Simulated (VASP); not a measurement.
Wanted: the native input for a VASP 6.6.1 run.

| Quantity | Value |
| --- | --- |
| Task | single point |
| Functional | PBE |
| Potentials or basis | VASP PAW PBE potentials, release 64 (Hf_sv_GW, Te_GW) |
| Cutoff | 550 eV |
| k mesh | 8 × 8 × 4 |
| Occupations | gaussian, width 0.02 eV |
| Spin | no spin polarisation |
| Further INCAR settings | ALGO = Normal; EDIFF = 1e-07; NBANDS = 19 |

The structure of HfTe2 lies in POSCAR:

```
HfTe2
3.9924
    1.000000038147      0.000000000000      0.000000000000
   -0.500000019086      0.866025436830      0.000000000000
    0.000000000000      0.000000000000      1.761437408576
Hf Te
1 2
Direct
    0.0000000000      0.0000000000      0.0000000000
    0.6666666667      0.3333333333      0.7526993500
    0.3333333333      0.6666666667      0.2473006500
```

The cell is a database's computed one.

The input as run:

INCAR

```
PREC     = Accurate       # precision mode
ENCUT    = 550            # plane-wave cutoff, eV
EDIFF    = 1E-7           # SCF threshold, eV
ISMEAR   = 0              # smearing method
SIGMA    = 0.02           # smearing width, eV
LREAL    = F              # projectors in reciprocal space
LASPH    = T              # aspherical terms in the spheres
NELM     = 60             # most SCF steps
ALGO     = Normal         # electronic algorithm
ISIF     = 2              # what is computed and relaxed
LWAVE    = F              # write WAVECAR
LCHARG   = F              # write CHGCAR
GGA      = PE             # functional
NBANDS   = 19             # bands
```

KPOINTS

```
regular mesh
0
Gamma
  8 8 4
```

Potentials or basis: VASP PAW PBE potentials, release 64 (Hf_sv_GW, Te_GW).

Command:

```bash
$ cat potpaw_PBE.64/Hf_sv_GW/POTCAR potpaw_PBE.64/Te_GW/POTCAR > POTCAR
$ mpirun -np 1 vasp_std > vasp.out
```

It gave:

```json
{"Pressure": "0.5 GPa", "Largest force": "0.211 eV/Å", "Band gap on the k mesh": "none (metal or under the smearing width)"}
```

Caveat: this functional lacks dispersion, which binds the layers, so the pressure and a relaxed spacing across them are unreliable.

Wall time 49 s on 1 thread of Intel(R) Xeon(R) Platinum 8488C (Sapphire Rapids), on a shared host, peak memory 0.28 GiB.
